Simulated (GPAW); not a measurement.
# NbCo2 (Fd-3m) in GPAW: band structure with PBEsol

Aim: the band structure of NbCo2 with PBEsol.

All numbers are computed with GPAW 26.7.0; they aren't measurements. Logs are shortened: lines on timing, memory, paths and dates and some standing lists are left out, and cuts for length are marked. The log counts tension as positive stress, the text compression.

## 1. The crystal as given

It takes space group Fd-3m (No. 227, cubic). Conventional cell: a = 6.774 Å, b = 6.774 Å, c = 6.774 Å, α = 90.00°, β = 90.00°, γ = 90.00°. Nb (site symmetry -43m) has 12 Co at 2.81 Å and 4 Nb at 2.93 Å as nearest neighbours. Around Co (site symmetry -3m) lie 6 Co at 2.39 Å.

## 2. Band structure, PBEsol, collinear spin, ferromagnetic start

run.py reads:

```python
from ase import Atoms
from ase.dft.bandgap import bandgap
from ase.io import write
from ase.units import GPa
from gpaw import GPAW, PW, setup_paths

setup_paths.insert(0, '.')

atoms = Atoms(['Nb', 'Nb', 'Co', 'Co', 'Co', 'Co'],
              cell=[[0.0, 3.387, 3.387],
                    [3.387, 0.0, 3.387],
                    [3.387, 3.387, 0.0]],
              scaled_positions=[[0.75, 0.75, 0.75],
                                [0.5, 0.5, 0.5],
                                [0.125, 0.625, 0.125],
                                [0.125, 0.125, 0.625],
                                [0.625, 0.125, 0.125],
                                [0.125, 0.125, 0.125]],
              pbc=True)
atoms.set_initial_magnetic_moments([0.0, 0.0, 2.0, 2.0, 2.0, 2.0])

calc = GPAW(mode=PW(600),
            xc='PBEsol',
            kpts={'size': (7, 7, 7), 'gamma': True},
            occupations={'name': 'fermi-dirac', 'width': 0.05},
            nbands=58,
            convergence={'density': 1e-05, 'energy': 1e-05},
            maxiter=150,
            txt='gpaw.txt')
atoms.calc = calc
energy = atoms.get_potential_energy()
forces = atoms.get_forces()
stress = atoms.get_stress()
calc.write('gs.gpw')
write('result.traj', atoms)
print(f'Energy: {energy:.6f} eV')
print('Forces (eV/A):')
print(forces.round(4))
print('Stress (GPa):', (stress / GPa).round(3))
print('Moments:', calc.get_magnetic_moments().round(3))
print('Fermi level:', round(calc.get_fermi_level(), 4), 'eV')
print(f'Gap: {bandgap(calc)[0]:.4f} eV, direct: {bandgap(calc, direct=True)[0]:.4f} eV')

path = atoms.cell.bandpath('GXWKGLUWLK,UX', npoints=100, eps=1e-4)
bs_calc = calc.fixed_density(kpts=path, symmetry='off', nbands=80,
                             convergence={'bands': 'CBM+6.0', 'eigenstates': 1e-6}, txt='bands.txt')
bs = bs_calc.band_structure()
bs.write('bs.json')
print(f'Gap on the path: {bandgap(bs_calc)[0]:.4f} eV')
```

Potentials or basis: PAW data sets generated in the run's folder for this functional, pw.

Launch:

```sh
> gpaw-setup -f PBEsol Co Nb
> OMP_NUM_THREADS=1 python run.py
```

gpaw.txt:

```text
__  _  _
 | _ |_)|_||  |
 |__||  | ||/\| - 26.7.0

Input parameters:
  mode=PW(ecut=600.0),
  convergence={'density': 1e-05, 'energy': 1e-05},
  kpts=MonkhorstPack(size=(7, 7, 7), gamma=True),
  maxiter=150,
  nbands=58,
  occupations=Occupations(name='fermi-dirac', width=0.05),
  xc=XC(name='PBEsol')

Diagonalizing LCAO Hamiltonian
Converting LCAO to pw mode

                    Nb

               Nb
        Co
           Co
            Co
       Co

Atoms  # Å, Bohr magnetons
|   | symbol |        x |        y |        z |    initial magnetic moments |
|---|--------|----------|----------|----------|-----------------------------|
| 0 |     Nb | 5.080500 | 5.080500 | 5.080500 | ( 0.0000,  0.0000,  0.0000) |
| 1 |     Nb | 3.387000 | 3.387000 | 3.387000 | ( 0.0000,  0.0000,  0.0000) |
| 2 |     Co | 2.540250 | 0.846750 | 2.540250 | ( 0.0000,  0.0000,  2.0000) |
| 3 |     Co | 2.540250 | 2.540250 | 0.846750 | ( 0.0000,  0.0000,  2.0000) |
| 4 |     Co | 0.846750 | 2.540250 | 2.540250 | ( 0.0000,  0.0000,  2.0000) |
| 5 |     Co | 0.846750 | 0.846750 | 0.846750 | ( 0.0000,  0.0000,  2.0000) |

Unit cell  # Å
| periodic |        x |        y |        z |  lengths |    angles |
|----------|----------|----------|----------|----------|-----------|
|      yes | 0.000000 | 3.387000 | 3.387000 | 4.789941 | 60.000000 |
|      yes | 3.387000 | 0.000000 | 3.387000 | 4.789941 | 60.000000 |
|      yes | 3.387000 | 3.387000 | 0.000000 | 4.789941 | 60.000000 |

Number of symmetries: 24
Symmetry operations  # r_c * U_cc + t_c -> r_c
|    | kind |            matrix            |
|----|------|------------------------------|
|  0 |  E   |  1, 0, 0,  0, 1, 0,  0, 0, 1 |
|  1 |  σ   |  1, 0, 0,  0, 0, 1,  0, 1, 0 |
|  2 |  σ   |  1, 0,-1,  0, 1,-1,  0, 0,-1 |
|  3 |  C3  |  1, 0,-1,  0, 0,-1,  0, 1,-1 |
|  4 |  C3  |  1,-1, 0,  0,-1, 1,  0,-1, 0 |
|  5 |  σ   |  1,-1, 0,  0,-1, 0,  0,-1, 1 |
|  6 |  σ   |  0, 1, 0,  1, 0, 0,  0, 0, 1 |
|  7 |  C3  |  0, 1, 0,  0, 0, 1,  1, 0, 0 |
|  8 |  C2  |  0, 1,-1,  1, 0,-1,  0, 0,-1 |
|  9 |  S4  |  0, 1,-1,  0, 0,-1,  1, 0,-1 |
| 10 |  C3  |  0, 0, 1,  1, 0, 0,  0, 1, 0 |
| 11 |  σ   |  0, 0, 1,  0, 1, 0,  1, 0, 0 |
| 12 |  S4  |  0, 0,-1,  1, 0,-1,  0, 1,-1 |
| 13 |  C3  |  0, 0,-1,  0, 1,-1,  1, 0,-1 |
| 14 |  S4  |  0,-1, 1,  1,-1, 0,  0,-1, 0 |
| 15 |  C2  |  0,-1, 1,  0,-1, 0,  1,-1, 0 |
| 16 |  C3  |  0,-1, 0,  1,-1, 0,  0,-1, 1 |
| 17 |  S4  |  0,-1, 0,  0,-1, 1,  1,-1, 0 |
| 18 |  S4  | -1, 1, 0, -1, 0, 1, -1, 0, 0 |
| 19 |  C3  | -1, 1, 0, -1, 0, 0, -1, 0, 1 |
| 20 |  C3  | -1, 0, 1, -1, 1, 0, -1, 0, 0 |
| 21 |  S4  | -1, 0, 1, -1, 0, 0, -1, 1, 0 |
| 22 |  σ   | -1, 0, 0, -1, 1, 0, -1, 0, 1 |
| 23 |  C2  | -1, 0, 0, -1, 0, 1, -1, 1, 0 |

BZ-sampling:
  Number of BZ points: 343
  Number of IBZ points: 20

  Monkhorst-Pack size: [7, 7, 7]
  Monkhorst-Pack shift: [0, 0, 0]

K-points  # in reciprocal-cell coordinates
|     |                                coordinates |     weight |
|-----|--------------------------------------------|------------|
|   0 | (  0.00000000,   0.00000000,   0.00000000) | 0.00291545 |
|   1 | (  0.14285714,   0.14285714,   0.00000000) | 0.01749271 |
|   2 | (  0.14285714,   0.14285714,   0.14285714) | 0.02332362 |
|   3 | (  0.28571429,   0.14285714,   0.14285714) | 0.03498542 |
|   4 | (  0.28571429,   0.28571429,   0.00000000) | 0.01749271 |
|   5 | (  0.28571429,   0.28571429,   0.14285714) | 0.06997085 |
|   6 | (  0.28571429,   0.28571429,   0.28571429) | 0.02332362 |
|   7 | (  0.42857143,  -0.28571429,  -0.28571429) | 0.03498542 |
|   8 | (  0.42857143,   0.28571429,  -0.42857143) | 0.13994169 |
|   9 | (  0.42857143,   0.28571429,  -0.28571429) | 0.06997085 |
| ... |                                            |            |
|  19 | (  0.42857143,   0.42857143,   0.42857143) | 0.02332362 |

Plane wave coefficients: 2637
Cutoff: 600.0 eV

Spin-components: 2 (collinear spins)
Bands:           58
Projectors:      36
Spin-degeneracy: 1
Datatype:        complex128

Parallelization:
  kpt:    1
  domain: 1
  band:   1

Density:
  Valence electrons: 62.0
  Components: 2
  Grid points: [28 28 28]
  Charge: 0.0  # |e|

Potential:
  Grid points: [28 28 28]

species:
  Nb:
    name:    Niobium
    Z:       41.0
    valence: 13
    core:    28
    charge:  0.0  # [|e|]
    compensation charges:
      type: gauss
      rc: 0.40  # [Å]
      lmax: 2
    cutoffs:
      filter: 2.35  # [Å]
      core: 1.51  # [Å]
    projectors
    | kind |    occ | energy [eV] | rcut [Å] |
    |------|--------|-------------|----------|
    |   4s |  2.000 |     -58.318 |    1.323 |
    |   5s |  1.000 |      -4.011 |    1.323 |
    |   4p |  6.000 |     -34.497 |    1.323 |
    |   5p |  0.000 |      -1.086 |    1.323 |
    |   4d |  4.000 |      -3.056 |    1.244 |
    |    d |        |      24.155 |    1.244 |

    Using partial waves for Nb as LCAO basis

  Co:
    name:    Cobalt
    Z:       27.0
    valence: 9
    core:    18
    charge:  0.0  # [|e|]
    compensation charges:
      type: gauss
      rc: 0.32  # [Å]
      lmax: 2
    cutoffs:
      filter: 1.87  # [Å]
      core: 2.55  # [Å]
    projectors
    | kind |    occ | energy [eV] | rcut [Å] |
    |------|--------|-------------|----------|
    |   4s |  2.000 |      -5.488 |    1.005 |
    |   4p |  0.000 |      -1.248 |    1.058 |
    |   3d |  7.000 |      -8.230 |    1.005 |
    |    s |        |      21.723 |    1.005 |
    |    p |        |      25.963 |    1.058 |
    |    d |        |      18.981 |    1.005 |

    Using partial waves for Co as LCAO basis

Reference energy: -359172.665964  # eV

eigensolver:
  PPCG
  Converge bands: occupied
  niter=2

density mixing:
  MSR1-Mixer
  Pratt-step length: 0.05
  Maximum mixing coefficient: 0.75
  Old densities: 10
  SVD Regularization: 0.005
  Good broyden scale: 1.0
  Trust region scale: 1.0
  Backstep threshold: 4.0
  History deletion threshold: 6.0
  Fourier metric: weight=20.0, sigma=0.015

occupation numbers:
  Fermi-Dirac:
    width: 0.0500  # eV

poisson solver:
  ecut: 4800.0  # eV

xc functional:
  name: PBEsol with 2 nearest neighbor stencil

convergence criteria:
- Maximum integral of absolute [dens]ity change: 1e-05 electrons / valence electron
- Maximum [total energy] change in last 3 cyles: 1e-05 eV / valence electron
- Maximum integral of absolute [eigenst]ate change: 4e-08 eV^2 / valence electron
maximum number of iterations: 150

SCF iterations
|iter     | |      energy | eigst |  dens |  magmom |
|---------|-|-------------|-------|-------|---------|
|iter:   1| |  -67.082527 | +0.37 |       |  +8.0157|
|iter:   2| |  -61.950099 | -1.36 | -0.60 |  +7.7158|
|iter:   3| |  -59.772001 | -1.86 | -0.79 |  +7.1931|
|iter:   4| |  -59.097657 | -1.61 | -0.99 |  +6.6347|
|iter:   5| |  -58.849024 | -1.93 | -1.06 |  +5.7205|
|iter:   6| |  -58.884706 | -2.71 | -1.51 |  +5.4978|
|iter:   7| |  -58.912173 | -2.86 | -1.41 |  +4.6555|
|iter:   8| |  -58.968551 | -3.32 | -1.90 |  +3.6564|
|iter:   9| |  -59.013862 | -2.27 | -1.89 |  +0.2784|
|iter:  10| |  -59.063514 | -2.31 | -1.60 |  -0.7393|
|iter:  11| |  -59.072830 | -3.22 | -1.92 |  -0.8387|
|iter:  12| |  -59.076944 | -3.78 | -2.29 |  -0.9981|
|iter:  13| |  -59.078509 | -3.60 | -2.54 |  -1.3549|
|iter:  14| |  -59.077600 | -4.43 | -2.59 |  -1.4905|
|iter:  15| |  -59.081997 | -4.12 | -2.73 |  -1.2226|
|iter:  16| |  -59.095579 | -3.51 | -2.35 |  -0.9862|
|iter:  17| |  -59.079171 | -3.87 | -1.97 |  -0.9601|
|iter:  18| |  -59.078844 | -5.14 | -2.69 |  -1.0042|
|iter:  19| |  -59.078837c| -6.05 | -3.12 |  -1.0052|
|iter:  20| |  -59.078818c| -6.02 | -3.61 |  -0.9828|
|iter:  21| |  -59.078828c| -7.42c| -4.13 |  -0.9838|
|iter:  22| |  -59.078835c| -7.63c| -4.39 |  -0.9837|
|iter:  23| |  -59.078840c| -8.03c| -4.63 |  -0.9841|
|iter:  24| |  -59.078838c| -8.10c| -5.17c|  -0.9833|

Converged in 24 steps
Energy contributions relative to reference atoms: (reference = -359172.665964)

Energy contributions:
  Kinetic:           3.968700
  Coulomb:         -12.958187
  Zero:             -0.257890
  External:          0.000000
  Xc:              -49.790313
  Entropy:          -0.082297
  Spinorbit:         0.000000
  ----------------------------
  Free energy:     -59.119986
  Extrapolated:    -59.078838

dipole moment: (-18.838626, -18.838626, -18.838626)  # |e|*Ang

Total magnetic moment: (0.000000, 0.000000, -0.983335)

Local magnetic moments
|        x |        y |         z |
|----------|----------|-----------|
| 0.000000 | 0.000000 |  0.027648 |  # Nb   0
| 0.000000 | 0.000000 |  0.027648 |  # Nb   1
| 0.000000 | 0.000000 | -0.265992 |  # Co   2
| 0.000000 | 0.000000 | -0.265992 |  # Co   3
| 0.000000 | 0.000000 | -0.265992 |  # Co   4
| 0.000000 | 0.000000 | -0.265992 |  # Co   5

Fermi level: 11.292
Eigenvalues  # (at kpt = [0.000, 0.000, 0.000])
| band index |      eig [eV] | occ [0-1] |      eig [eV] | occ [0-1] |
|------------|---------------|-----------|---------------|-----------|
|          0 |       -43.724 |     1.000 |       -43.705 |     1.000 |
|        ... |               |           |               |           |
|         23 |        10.418 |     1.000 |        10.180 |     1.000 |
|         24 |        10.418 |     1.000 |        10.180 |     1.000 |
|         25 |        10.418 |     1.000 |        10.180 |     1.000 |
|         26 |        10.699 |     1.000 |        10.433 |     1.000 |
|         27 |        10.699 |     1.000 |        10.433 |     1.000 |
|         28 |        10.824 |     1.000 |        10.536 |     1.000 |
|         29 |        10.824 |     1.000 |        10.536 |     1.000 |
|         30 |        10.824 |     1.000 |        10.536 |     1.000 |
|         31 |        12.095 |     0.000 |        11.834 |     0.000 |
|         32 |        12.095 |     0.000 |        11.834 |     0.000 |
|         33 |        12.095 |     0.000 |        11.834 |     0.000 |
|         34 |        12.158 |     0.000 |        12.003 |     0.000 |
|         35 |        12.158 |     0.000 |        12.003 |     0.000 |
|         36 |        12.158 |     0.000 |        12.003 |     0.000 |
|         37 |        12.350 |     0.000 |        12.324 |     0.000 |
|         38 |        14.547 |     0.000 |        14.529 |     0.000 |
|        ... |               |           |               |           |
|         57 |        30.622 |     0.000 |        30.610 |     0.000 |

No gap
No difference between direct/indirect transitions

Forces  # eV/Ang
|        x |        y |        z |
|----------|----------|----------|
| -0.00000 | -0.00000 |  0.00000 |  # Nb   0
|  0.00000 |  0.00000 |  0.00000 |  # Nb   1
|  0.00005 | -0.00005 |  0.00005 |  # Co   2
|  0.00005 |  0.00005 | -0.00005 |  # Co   3
| -0.00005 |  0.00005 |  0.00005 |  # Co   4
| -0.00005 | -0.00005 | -0.00005 |  # Co   5

Stress tensor  # eV/Ang^3
|         x |         y |         z |
|-----------|-----------|-----------|
|  0.082061 | -0.000000 | -0.000000 |
| -0.000000 |  0.082061 | -0.000000 |
| -0.000000 | -0.000000 |  0.082061 |

# Writing to gs.gpw (mode='')
```

Run time: 15 min. Hardware: 1 thread of Arm Neoverse V2, shared host; peak memory 1.1 GiB.

Results:

* Free energy: -59.1200 eV
* Pressure: -13.1 GPa
* Band gap along the path: none (metal or under the smearing width)
* Net moment: -0.98 μB per cell
* Site moments: Nb +0.03; Co -0.27 μB

Levels at the corners of the path, in eV from the Fermi level:
Spin up:
```
point  band 27  band 28  band 29  band 30  band 31  band 32  band 33  band 34  band 35  band 36
    Γ    -0.59    -0.59    -0.47    -0.47    -0.47     0.80     0.80     0.80     0.87     0.87
    X    -0.45    -0.45    -0.44    -0.44    -0.22    -0.22     0.69     0.69     1.53     1.53
    W    -0.87    -0.87    -0.15    -0.15     0.22     0.22     0.69     0.69     0.99     0.99
    K    -0.87    -0.86    -0.30    -0.08     0.12     0.18     0.50     0.73     1.14     1.45
    Γ    -0.59    -0.59    -0.47    -0.47    -0.47     0.80     0.80     0.80     0.87     0.87
    L    -0.53    -0.30    -0.30    -0.27    -0.27     0.31     0.31     0.64     0.80     1.13
    U    -0.87    -0.86    -0.30    -0.08     0.12     0.18     0.50     0.73     1.14     1.45
    W    -0.87    -0.87    -0.15    -0.15     0.22     0.22     0.69     0.69     0.99     0.99
    L    -0.53    -0.30    -0.30    -0.27    -0.27     0.31     0.31     0.64     0.80     1.13
    K    -0.87    -0.86    -0.30    -0.08     0.12     0.18     0.50     0.73     1.14     1.45
    U    -0.87    -0.86    -0.30    -0.08     0.12     0.18     0.50     0.73     1.14     1.45
    X    -0.45    -0.45    -0.44    -0.44    -0.22    -0.22     0.69     0.69     1.53     1.53
```
Spin down:
| point | band 27 | band 28 | band 29 | band 30 | band 31 | band 32 | band 33 | band 34 | band 35 | band 36 |
| --- | --- | --- | --- | --- | --- | --- | --- | --- | --- | --- |
| Γ | -0.86 | -0.86 | -0.76 | -0.76 | -0.76 | 0.54 | 0.54 | 0.54 | 0.71 | 0.71 |
| X | -0.75 | -0.75 | -0.71 | -0.71 | -0.39 | -0.39 | 0.54 | 0.54 | 1.43 | 1.43 |
| W | -1.13 | -1.13 | -0.42 | -0.42 | 0.00 | 0.00 | 0.57 | 0.57 | 0.83 | 0.83 |
| K | -1.12 | -1.11 | -0.58 | -0.37 | -0.08 | -0.03 | 0.34 | 0.61 | 1.04 | 1.33 |
| Γ | -0.86 | -0.86 | -0.76 | -0.76 | -0.76 | 0.54 | 0.54 | 0.54 | 0.71 | 0.71 |
| L | -0.82 | -0.56 | -0.56 | -0.39 | -0.39 | 0.31 | 0.31 | 0.54 | 0.59 | 1.00 |
| U | -1.12 | -1.11 | -0.58 | -0.37 | -0.08 | -0.03 | 0.34 | 0.61 | 1.04 | 1.33 |
| W | -1.13 | -1.13 | -0.42 | -0.42 | 0.00 | 0.00 | 0.57 | 0.57 | 0.83 | 0.83 |
| L | -0.82 | -0.56 | -0.56 | -0.39 | -0.39 | 0.31 | 0.31 | 0.54 | 0.59 | 1.00 |
| K | -1.12 | -1.11 | -0.58 | -0.37 | -0.08 | -0.03 | 0.34 | 0.61 | 1.04 | 1.33 |
| U | -1.12 | -1.11 | -0.58 | -0.37 | -0.08 | -0.03 | 0.34 | 0.61 | 1.04 | 1.33 |
| X | -0.75 | -0.75 | -0.71 | -0.71 | -0.39 | -0.39 | 0.54 | 0.54 | 1.43 | 1.43 |
